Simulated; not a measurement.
A relaxation computed with an electronic-structure code, from input to last step.

```yaml
crystal:
  lattice:
    - [4.4798908809, 0.0, 0.0]
    - [0.0, 4.4244466868, 0.0]
    - [0.0, 0.0, 6.6909496258]
  atoms:
    - { symbol: B, position: [0.5, 0.0, 0.25] }
    - { symbol: B, position: [0.0, 0.5, 0.75] }
    - { symbol: P, position: [0.0, 0.0, 0.0] }
    - { symbol: P, position: [0.5, 0.5, 0.5] }
    - { symbol: O, position: [0.2588564517, 0.1325869331, 0.1269480419] }
    - { symbol: O, position: [0.6325869331, 0.2411435483, 0.3730519581] }
    - { symbol: O, position: [0.7411435483, 0.8674130669, 0.1269480419] }
    - { symbol: O, position: [0.3674130669, 0.7588564517, 0.3730519581] }
    - { symbol: O, position: [0.7588564517, 0.6325869331, 0.6269480419] }
    - { symbol: O, position: [0.1325869331, 0.7411435483, 0.8730519581] }
    - { symbol: O, position: [0.2411435483, 0.3674130669, 0.6269480419] }
    - { symbol: O, position: [0.8674130669, 0.2588564517, 0.8730519581] }
basis:
  ecutwfc: 420
kpoints:
  mp_grid: { grid: [6, 6, 4] }
hamiltonian:
  xc: pbe
scf:
  occupations: { method: gaussian, width: 0.02 }
output:
  forces: true
  stress: true
  eigenvalues: true
  write_density: true
  write_potential: true
  elf: true
  volumetric_format: npy
relax:
  adjacent_minimum: "off"
  f_tol: 0.008
  max_steps: 40
  cell: { stress_tol: 0.015, fix: [a, angles] }
```

```bash
dft run input.yaml --threads 1 --pin off --max-ram 2560MiB --backend cpu --events-out ev --progress --plain --runs-dir out
```

These are results of DFT PBE, scalar-relativistic, plane waves, PAW, not measurements.

Of 10 frames 9 are shown, positions in Å and forces in eV/Å; the SCF threshold varies from step to step. Steps run on the plane waves of an earlier cell, with a Pulay correction in the pressure. The basis is chosen afresh for the last frame, the zero of the energies, and at times for earlier ones too; energy and pressure step there, also at an unchanged geometry.

```xyz
12
Lattice="4.4799 0.0000 0.0000 0.0000 4.4244 0.0000 0.0000 0.0000 6.6909" Properties=species:S:1:pos:R:3:forces:R:3 pbc="T T T" step=1 free_energy_over_end_meV_per_atom=0.57 pressure_GPa=-1.00
B     2.2399    0.0000    1.6727    0.0000    0.0000   -0.1397
B     0.0000    2.2122    5.0182    0.0000    0.0000   -0.1397
P     0.0000    0.0000    0.0000    0.0000    0.0000    0.3580
P     2.2399    2.2122    3.3455    0.0000    0.0000    0.3580
O     1.1596    0.5866    0.8494   -0.1050   -0.0828   -0.0754
O     2.8339    1.0669    2.4961   -0.0703   -0.0458   -0.0337
O     3.3202    3.8378    0.8494    0.1050    0.0828   -0.0754
O     1.6460    3.3575    2.4961    0.0703    0.0458   -0.0337
O     3.3996    2.7988    4.1949   -0.1050   -0.0828   -0.0754
O     0.5940    3.2792    5.8415   -0.0703   -0.0458   -0.0337
O     1.0803    1.6256    4.1949    0.1050    0.0828   -0.0754
O     3.8859    1.1453    5.8415    0.0703    0.0458   -0.0337
12
Lattice="4.4799 0.0000 0.0000 0.0000 4.4328 0.0000 0.0000 0.0000 6.6827" Properties=species:S:1:pos:R:3:forces:R:3 pbc="T T T" step=2 free_energy_over_end_meV_per_atom=0.31 pressure_GPa=-0.81
B     2.2399    0.0000    1.6695    0.0000    0.0000   -0.0740
B     0.0000    2.2164    5.0108    0.0000    0.0000   -0.0740
P     0.0000    0.0000    0.0013    0.0000    0.0000    0.2151
P     2.2399    2.2164    3.3426    0.0000    0.0000    0.2151
O     1.1592    0.5852    0.8485   -0.0671   -0.0588   -0.0538
O     2.8311    1.0690    2.4928   -0.0584   -0.0261   -0.0167
O     3.3207    3.8476    0.8485    0.0671    0.0588   -0.0538
O     1.6488    3.3637    2.4928    0.0584    0.0261   -0.0167
O     3.3991    2.8015    4.1899   -0.0671   -0.0588   -0.0538
O     0.5912    3.2854    5.8341   -0.0584   -0.0261   -0.0167
O     1.0808    1.6312    4.1899    0.0671    0.0588   -0.0538
O     3.8887    1.1474    5.8341    0.0584    0.0261   -0.0167
12
Lattice="4.4799 0.0000 0.0000 0.0000 4.4478 0.0000 0.0000 0.0000 6.6744" Properties=species:S:1:pos:R:3:forces:R:3 pbc="T T T" step=3 free_energy_over_end_meV_per_atom=0.18 pressure_GPa=-0.43
B     2.2399    0.0000    1.6660    0.0000    0.0000    0.0202
B     0.0000    2.2239    5.0032    0.0000    0.0000    0.0202
P     0.0000    0.0000    0.0032    0.0000    0.0000   -0.0153
P     2.2399    2.2239    3.3404    0.0000    0.0000   -0.0153
O     1.1587    0.5809    0.8469    0.0058   -0.0110    0.0021
O     2.8240    1.0726    2.4900   -0.0180   -0.0016   -0.0046
O     3.3212    3.8669    0.8469   -0.0058    0.0110    0.0021
O     1.6559    3.3752    2.4900    0.0180    0.0016   -0.0046
O     3.3987    2.8048    4.1841    0.0058   -0.0110    0.0021
O     0.5841    3.2965    5.8272   -0.0180   -0.0016   -0.0046
O     1.0812    1.6430    4.1841   -0.0058    0.0110    0.0021
O     3.8958    1.1513    5.8272    0.0180    0.0016   -0.0046
12
Lattice="4.4799 0.0000 0.0000 0.0000 4.4492 0.0000 0.0000 0.0000 6.6779" Properties=species:S:1:pos:R:3:forces:R:3 pbc="T T T" step=4 free_energy_over_end_meV_per_atom=0.21 pressure_GPa=-0.42
B     2.2399    0.0000    1.6672    0.0000    0.0000    0.0123
B     0.0000    2.2246    5.0062    0.0000    0.0000    0.0123
P     0.0000    0.0000    0.0031    0.0000    0.0000   -0.0146
P     2.2399    2.2246    3.3421    0.0000    0.0000   -0.0146
O     1.1590    0.5796    0.8471   -0.0026   -0.0056    0.0014
O     2.8224    1.0728    2.4914   -0.0081    0.0074   -0.0003
O     3.3209    3.8696    0.8471    0.0026    0.0056    0.0014
O     1.6575    3.3764    2.4914    0.0081   -0.0074   -0.0003
O     3.3990    2.8042    4.1861   -0.0026   -0.0056    0.0014
O     0.5824    3.2974    5.8303   -0.0081    0.0074   -0.0003
O     1.0809    1.6450    4.1861    0.0026    0.0056    0.0014
O     3.8975    1.1518    5.8303    0.0081   -0.0074   -0.0003
12
Lattice="4.4799 0.0000 0.0000 0.0000 4.4499 0.0000 0.0000 0.0000 6.6838" Properties=species:S:1:pos:R:3:forces:R:3 pbc="T T T" step=5 free_energy_over_end_meV_per_atom=0.27 pressure_GPa=-0.44
B     2.2399    0.0000    1.6692    0.0000    0.0000    0.0001
B     0.0000    2.2249    5.0111    0.0000    0.0000    0.0001
P     0.0000    0.0000    0.0030    0.0000    0.0000   -0.0008
P     2.2399    2.2249    3.3449    0.0000    0.0000   -0.0008
O     1.1582    0.5783    0.8488    0.0077   -0.0019   -0.0062
O     2.8210    1.0740    2.4925   -0.0013   -0.0111    0.0065
O     3.3217    3.8716    0.8488   -0.0077    0.0019   -0.0062
O     1.6589    3.3758    2.4925    0.0013    0.0111    0.0065
O     3.3981    2.8032    4.1907    0.0077   -0.0019   -0.0062
O     0.5810    3.2990    5.8344   -0.0013   -0.0111    0.0065
O     1.0818    1.6467    4.1907   -0.0077    0.0019   -0.0062
O     3.8989    1.1509    5.8344    0.0013    0.0111    0.0065
12
Lattice="4.4799 0.0000 0.0000 0.0000 4.4489 0.0000 0.0000 0.0000 6.6830" Properties=species:S:1:pos:R:3:forces:R:3 pbc="T T T" step=6 free_energy_over_end_meV_per_atom=0.24 pressure_GPa=-0.40
B     2.2399    0.0000    1.6688    0.0000    0.0000    0.0002
B     0.0000    2.2244    5.0103    0.0000    0.0000    0.0002
P     0.0000    0.0000    0.0030    0.0000    0.0000    0.0001
P     2.2399    2.2244    3.3445    0.0000    0.0000    0.0001
O     1.1588    0.5783    0.8480    0.0001    0.0005   -0.0001
O     2.8211    1.0730    2.4929    0.0009   -0.0004   -0.0001
O     3.3211    3.8706    0.8480   -0.0001   -0.0005   -0.0001
O     1.6588    3.3758    2.4929   -0.0009    0.0004   -0.0001
O     3.3987    2.8027    4.1895    0.0001    0.0005   -0.0001
O     0.5812    3.2975    5.8344    0.0009   -0.0004   -0.0001
O     1.0812    1.6461    4.1895   -0.0001   -0.0005   -0.0001
O     3.8987    1.1514    5.8344   -0.0009    0.0004   -0.0001
12
Lattice="4.4799 0.0000 0.0000 0.0000 4.4491 0.0000 0.0000 0.0000 6.6829" Properties=species:S:1:pos:R:3:forces:R:3 pbc="T T T" step=7 free_energy_over_end_meV_per_atom=0.25 pressure_GPa=-0.41
B     2.2399    0.0000    1.6689    0.0000    0.0000    0.0000
B     0.0000    2.2245    5.0103    0.0000    0.0000    0.0000
P     0.0000    0.0000    0.0030    0.0000    0.0000   -0.0001
P     2.2399    2.2245    3.3445    0.0000    0.0000   -0.0001
O     1.1588    0.5783    0.8480    0.0000    0.0000    0.0000
O     2.8211    1.0731    2.4929    0.0000    0.0000    0.0000
O     3.3211    3.8708    0.8480    0.0000    0.0000    0.0000
O     1.6588    3.3760    2.4929    0.0000    0.0000    0.0000
O     3.3987    2.8029    4.1895    0.0000    0.0000    0.0000
O     0.5812    3.2976    5.8344    0.0000    0.0000    0.0000
O     1.0812    1.6462    4.1895    0.0000    0.0000    0.0000
O     3.8987    1.1515    5.8344    0.0000    0.0000    0.0000
12
Lattice="4.4799 0.0000 0.0000 0.0000 4.4491 0.0000 0.0000 0.0000 6.6829" Properties=species:S:1:pos:R:3:forces:R:3 pbc="T T T" step=8 free_energy_over_end_meV_per_atom=0.01 pressure_GPa=-0.37
B     2.2399    0.0000    1.6689    0.0000    0.0000   -0.0004
B     0.0000    2.2245    5.0103    0.0000    0.0000   -0.0004
P     0.0000    0.0000    0.0030    0.0000    0.0000    0.0001
P     2.2399    2.2245    3.3445    0.0000    0.0000    0.0001
O     1.1588    0.5783    0.8480    0.0000    0.0001    0.0001
O     2.8211    1.0731    2.4929    0.0002    0.0002    0.0001
O     3.3211    3.8708    0.8480    0.0000   -0.0001    0.0001
O     1.6588    3.3760    2.4929   -0.0002   -0.0002    0.0001
O     3.3987    2.8029    4.1895    0.0000    0.0001    0.0001
O     0.5812    3.2976    5.8344    0.0002    0.0002    0.0001
O     1.0812    1.6462    4.1895    0.0000   -0.0001    0.0001
O     3.8987    1.1515    5.8344   -0.0002   -0.0002    0.0001
12
Lattice="4.4799 0.0000 0.0000 0.0000 4.4511 0.0000 0.0000 0.0000 6.6828" Properties=species:S:1:pos:R:3:forces:R:3 pbc="T T T" step=10 free_energy_over_end_meV_per_atom=0.00 pressure_GPa=-0.39
B     2.2399    0.0000    1.6689    0.0000    0.0000   -0.0001
B     0.0000    2.2255    5.0103    0.0000    0.0000   -0.0001
P     0.0000    0.0000    0.0028    0.0000    0.0000   -0.0002
P     2.2399    2.2255    3.3442    0.0000    0.0000   -0.0002
O     1.1588    0.5780    0.8480    0.0000    0.0001    0.0000
O     2.8207    1.0736    2.4929   -0.0002    0.0001    0.0001
O     3.3211    3.8730    0.8480    0.0000   -0.0001    0.0000
O     1.6592    3.3775    2.4929    0.0002   -0.0001    0.0001
O     3.3987    2.8036    4.1894    0.0000    0.0001    0.0000
O     0.5807    3.2991    5.8342   -0.0002    0.0001    0.0001
O     1.0812    1.6475    4.1894    0.0000   -0.0001    0.0000
O     3.8992    1.1519    5.8342    0.0002   -0.0001    0.0001
```

The run took 5 min on 1 thread of Intel(R) Xeon(R) Platinum 8488C (Sapphire Rapids), with other jobs on the host, peak memory 0.55 GiB.